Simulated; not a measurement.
Method: DFT PBE, scalar-relativistic, plane waves, PAW. All cells share a 420 eV cutoff and Γ-centred k meshes spaced at most about 0.3 Å⁻¹ (about 0.25 or finer for metals, 2π included). Spin is collinear in cells that carry moments; the others ran without spin or lost their moments.

These are static total energies at zero pressure.

Two forms of ZrCl₂ were relaxed alike.

A. (parallel moments up to 0.3 μB)

```
Zr Cl
1.0
     3.20571    0.00000    0.00000
     0.00000    3.20571    0.00000
     0.00000    0.00000    7.38481
Zr Cl
1 2
Direct
  0.50000 0.50000 0.00000
  0.00000 0.00000 0.79116
  0.00000 0.00000 0.20884
```

B. (no moments)

```
Zr Cl
1.0
     1.70684    0.98544    7.35830
    -1.70684    0.98544    7.35830
     0.00000   -1.97089    7.35830
Zr Cl
1 2
Direct
  0.99992 0.99992 0.99992
  0.58906 0.58906 0.58906
  0.74412 0.74412 0.74412
```

Problem. Which is lower in energy, and by how much?

Solution. B is lower, by 285 meV/atom. A has space group P4/mmm (No. 123), 25.3 Å³/atom and no gap on its mesh; B has the 3R molybdenite type, space group R3m (No. 160), 24.8 Å³/atom and a gap of 0.94 eV. Counting Cl atoms around Zr (those within 1.25 times the shortest such distance or 1.15 times the sum of covalent radii), A has Zr 8 and B has Zr 6. Their magnetic states differ too. Origin: A, invented; B, reached from a Materials Project cell.

Weakly bound directions are ill-defined at this level, which has no dispersion term (P4/mmm, R3m), and this can change margins and order among such cells. Kohn–Sham gaps at this level usually fall short of measured ones. Another magnetic order may lie lower. Cells relaxed within their symmetry can be saddle points.
